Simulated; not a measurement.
How much does the functional matter for the cell of Te$_{2}$Rh?

The starting cell is an entry of the Crystallography Open Database (1963):

```xyz
3
Lattice="3.9200 0.0000 0.0000 -1.9600 3.3948 0.0000 0.0000 0.0000 5.4100" Properties=species:S:1:pos:R:3 pbc="T T T"
Te    0.0000    2.2632    1.3525
Te    1.9600    1.1316    4.0575
Rh    0.0000    0.0000    0.0000
```

Atoms and cell were relaxed at zero pressure with plane-wave PAW DFT (one set of PAW datasets, made under PBE, for all functionals; 420 eV; 9×9×6 Γ-centred mesh, fermi-dirac occupations of width 0.100 eV; no spin polarisation, no spin-orbit coupling, no dispersion correction), keeping the symmetry (P-3m1, No. 164).

What cells and energies do LDA, PBEsol, PBE give?

The relaxed conventional cells:

| functional | a (Å) | c (Å) | volume (Å³/atom) | formation energy (eV/atom) |
| --- | --- | --- | --- | --- |
| LDA | 3.890 | 5.243 | 22.90 | -0.412 |
| PBEsol | 3.915 | 5.289 | 23.40 | -0.406 |
| PBE | 3.969 | 5.483 | 24.94 | -0.380 |
| the entry | 3.920 | 5.410 | 24.00 | – |

LDA gives the smallest volume and PBE the largest, 8.9 % more, the usual order, since LDA overbinds and PBE's gradient terms loosen the lattice. Against the entry's volume: LDA -4.6 %, PBEsol -2.5 %, PBE +3.9 %. No verdict is drawn from this: the entry is old or was flagged in a check, so the entry may be off as well as the functionals. The axis c stretches most from LDA to PBE (4.6 %), so it is the softest direction. The formation energies span 0.03 eV an atom, lowest under LDA.

Caveats: each relaxation keeps the start's symmetry, so a distorted cell may lie lower; computed cells are at 0 K with fixed nuclei, while the entry holds thermal expansion, often some tenths of a per cent in volume and more in soft crystals; no spin-orbit coupling, which moves formation energies of heavy elements; formation energies are at zero smearing against the elements' usual phases under the same functional, gases as free molecules, uncorrected.

Run times: 4 timed runs behind this (inputs of 3 atoms) took 6.5 to 9.8 s of wall time each, on 2 threads of AMD EPYC 9R45 (Zen 5). Launch command: `dft run input.yaml --threads 2 --pin off --max-ram 5632MiB --backend cpu --events-out ev --progress --plain --runs-dir out`. The hosts were shared, so the times are rough. The program was a development build.
